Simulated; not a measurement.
Al$_{2}$O$_{3}$: comparing deformations

Theory: DFT r2SCAN, scalar-relativistic, plane waves, PAW. Cutoff 500 eV, Γ-centred 6×6×6 k-points, Gaussian smearing of 0.05 eV. No spin polarisation. Energies are free energies at this smearing, counted from the undisturbed cell; pressure is positive in compression.

The starting cell (relaxed at this level):

```
CELL_PARAMETERS angstrom
2.37957 1.37385 4.33164
-2.37957 1.37385 4.33164
0.00000 -2.74769 4.33164
ATOMIC_POSITIONS crystal
Al 0.85192 0.85192 0.85192
Al 0.64808 0.64808 0.64808
Al 0.14808 0.14808 0.14808
Al 0.35192 0.35192 0.35192
O 0.05639 0.44361 0.75000
O 0.75000 0.05639 0.44361
O 0.44361 0.75000 0.05639
O 0.94361 0.55639 0.25000
O 0.25000 0.94361 0.55639
O 0.55639 0.25000 0.94361
```

The cell is strained by ε times a Voigt pattern (xx, yy, zz, yz, xz, xy; engineering shear) with fractional coordinates fixed. τ = (1/V0) dE/dε comes from the stress tensor. Of each scan, only the three points used here are listed.

```csv
pattern,ε,τ (GPa)
"(0, 0, 0, 1, 0, 0)",-0.0250,-4.16
"(0, 0, 0, 1, 0, 0)",0.0000,0.00
"(0, 0, 0, 1, 0, 0)",0.0250,4.12
"(1, 1, 0, 0, 0, 0)",-0.0250,-37.32
"(1, 1, 0, 0, 0, 0)",0.0000,0.07
"(1, 1, 0, 0, 0, 0)",0.0250,31.50
"(0, 0, 1, 0, 0, 0)",-0.0250,-13.81
"(0, 0, 1, 0, 0, 0)",0.0000,0.00
"(0, 0, 1, 0, 0, 0)",0.0250,12.46
```

Which constants do the scans give, and which deformation costs least for the same size of strain tensor?

The slope dτ/dε at zero (parabola through three points) is pᵀCp: (0, 0, 0, 1, 0, 0) gives C44 = 166 GPa; (1, 1, 0, 0, 0, 0) gives C11 + C22 + 2 C12 = 1376 GPa; (0, 0, 1, 0, 0, 0) gives C33 = 525 GPa. The size of the strain tensor, ε:ε, is ε² times 0.5, 2.0, 1.0. Per unit of it the stiffnesses are 331, 688, 525 GPa, so (0, 0, 0, 1, 0, 0) is the softest of these: at ε:ε = (1 %)² the quadratic term costs 0.88 meV/atom against 1.82 for the stiffest. These are clamped-ion values.

Forces appear on the atoms along this scan, and letting them relax would lower the energy and soften the response.

Cost: 34 of the runs behind this (r2SCAN single point; inputs of 10 atoms) took 2.3 to 5.3 s of wall time each (median 3 s), on 2 threads of AMD EPYC 9R45 (Zen 5). Launch command: `dft run input.yaml --threads 2 --pin off --max-ram 5120MiB --backend cpu --events-out ev --progress --plain --runs-dir out`. The hosts were shared, and the program was a development build.
